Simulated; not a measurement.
## Band structure of BaSi₂

```
Ba Si
1.0
     4.04700    0.00000    0.00000
    -2.02350    3.50480    0.00000
     0.00000    0.00000    5.33000
Ba Si
1 2
Cartesian
  0.0000 0.0000 0.0000
  0.0000 2.3365 2.3026
  2.0235 1.1683 3.0274
```

Atoms are numbered in the order listed.

The geometry is COD entry 1527353, unchecked; take it as a test cell.

No spin–orbit coupling, which matters for the heavy atoms here.

Method: DFT, LDA, all-electron LAPW, scalar-relativistic.

The runs use a Γ-centred 12×12×8 k mesh, Fermi–Dirac smearing of 0.08 eV, basis error target 1 meV/atom, no spin polarisation.

Points in fractions of the reciprocal vectors of this cell: Γ (0, 0, 0), M (0.5, 0, 0), K (0.333, 0.333, 0), A (0, 0, 0.5), L (0.5, 0, 0.5), H (0.333, 0.333, 0.5). The path runs Γ–M–K–Γ–A–L–H–A–L. Energies are in eV from the Fermi level; (×n) counts levels within 4 meV of each other, which need not be degenerate by symmetry.

Is there a gap?

none: bands cross the Fermi level, a metal.

List the levels between -8 and 2 eV at the symmetry points.


Γ: -2.94, -1.68 (×2), -1.23, 0.35
M: -7.44, -3.17, -2.66, -0.73, -0.11, 1.22
K: -7.71 (×2), -4.73, -2.14 (×2)
A: -4.72, -1.46 (×2), 0.37, 0.91 (×2), 1.22, 1.87
L: -6.88, -3.05, -2.13, -1.70, 0.61
H: -3.93, -1.37 (×2), 1.78

Time and hardware: the run behind this (3 atoms in its input) needed 29 s of wall time on one thread of Intel Xeon 6975P-C (Granite Rapids), with a peak memory of 0.65 GiB. The command was `dft run input.yaml --threads 1 --pin off --max-ram 4096MiB --backend cpu --events-out ev --progress --plain --runs-dir out`. The host was shared with other jobs. The program was a development build.
